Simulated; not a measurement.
# HfO₂: the gap under strain, fitted and tested

Plane-wave DFT, PBE, scalar-relativistic PAW potentials, cutoff 420 eV, no spin-orbit coupling; no spin polarisation. HfO₂ in space group P4_2/mnm, a structure that wasn't matched to a measured phase. Strain along c alone; the other axes held, atoms relaxed (conventional cell); Kohn–Sham gaps sought over the whole zone.

```csv
strain (%),space group,gap (eV)
-6.0,P4_2/mnm,3.793
-4.0,P4_2/mnm,?
-2.0,P4_2/mnm,3.902
+0.0,P4_2/mnm,3.902
+2.0,P4_2/mnm,3.875
+4.0,P4_2/mnm,3.800
+6.0,P4_2/mnm,3.637
```

Q: Fit the given gaps and predict the missing one.

A: Next to zero the slopes are +0 meV per % on the compressed side and -14 on the stretched side. No break shows at zero, so all given rows go into a parabola: E_g = 3.911 -0.0114 ε -0.00532 ε² eV (ε in %; scatter 12 meV). At -4.0 % this gives 3.871 eV; the run gave 3.867 eV, 4 meV away. The fit holds.

Spin-orbit coupling, left out, matters for bands of heavy elements.

Cost: about 2.9 core-minutes for the runs cited, on AMD EPYC 7R43 (Zen 3) (shared hosts).

This rutile-type form isn't the usual stable structure of the compound.